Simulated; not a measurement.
**What moves the pressure of ThSb?**

```yaml
crystal:
  lattice:
    - [0.00000, 3.15900, 3.15900]
    - [3.15900, 0.00000, 3.15900]
    - [3.15900, 3.15900, 0.00000]
  atoms:
    - { symbol: Th, position: [0.00000, 0.00000, 0.00000] }
    - { symbol: Sb, position: [0.50000, 0.50000, 0.50000] }
```

Atoms are numbered in the order listed.

The conventional cell has a = 6.318 Å, b = 6.318 Å, c = 6.318 Å, α = 90.00°, β = 90.00°, γ = 90.00°. Th (atom 1) is surrounded by 6 Sb at 3.16 Å. Sb (atom 2) has 6 Th at 3.16 Å as nearest neighbours.

The cell is COD entry 9008745, as deposited and not checked against the literature; nothing was relaxed.

Method: DFT, PBE, all-electron LAPW, scalar-relativistic.

The runs use a Γ-centred 10×10×10 k mesh, Fermi–Dirac smearing of 0.05 eV, basis error target 0.5 meV/atom, no spin polarisation.

Spin–orbit coupling is off unless a change turns it on.

In this reference run the pressure is 2.1 GPa (positive in compression). Each change below is made alone, on the same k mesh, with fractional coordinates held unless an atom is moved; x, y and z are the Cartesian axes.

(1) Order the changes by the shift of the pressure, most negative first.
A. volume scaled by 0.98
B. volume scaled by 1.02
C. no relativity
D. functional r2scan
E. spin-orbit coupling on
F. functional lda

Results:

(1) F (-4.5 GPa), B (-1.7 GPa), E (-0.1 GPa), D (+0.3 GPa), A (+1.9 GPa), C (+6.3 GPa).

Run times: 7 timed runs behind this (inputs of 2 atoms) took 16 s to 2.2 min of wall time each (median 21 s), on one thread (processor not recorded). The program was a development build.
